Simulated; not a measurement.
# MgScAlO$_{4}$ (R3m) under several functionals

Plane-wave DFT with scalar-relativistic PAW potentials. The same structure was relaxed (cell and atoms, symmetry kept) in separate runs at each level. Whether it is the stable form of this composition wasn't checked. No spin polarisation.

| level | cutoff (eV) | k mesh | V (Å³/atom) | a (Å) | c (Å) | gap (eV) | B0 (GPa) |
| --- | --- | --- | --- | --- | --- | --- | --- |
| LDA | 420 | 12×12×12 | 10.417 | 3.207 | 24.564 | 4.49 | – |
| r2SCAN | 500 | 12×12×12 | 10.746 | 3.240 | 24.819 | 5.07 | 180 |
| PBE+D3(BJ) | 420 | 12×12×12 | 10.807 | 3.245 | 24.895 | 4.38 | – |

**Question.** Where does PBE (420 eV, k mesh 12×12×12) fall?

**Answer.** V (Å³/atom) 11.036, a (Å) 3.267, c (Å) 25.071, gap (eV) 4.23. Its volume is the largest of the set. The usual order of volumes, LDA < PBE, holds here (10.417, 11.036 Å³/atom). As a rule LDA overbinds; PBE's gradient term for exchange weakens bonds. Adding D3 to PBE changes the volume by -2.1 %; the term is attractive, so it pulls cells in. In ionic crystals its C6 for cations, set by coordination number and not by charge, is often too large, so it can pull in too far. r2SCAN lies 2.6 % under PBE in volume. Each gap belongs to its own cell, so it mixes the functional's effect with that of the volume; gaps are the least found on the k mesh or on a band path.

Cost: 8 runs of about 50 core-minutes in all, on Arm Neoverse V1, Arm Neoverse V2 (shared hosts).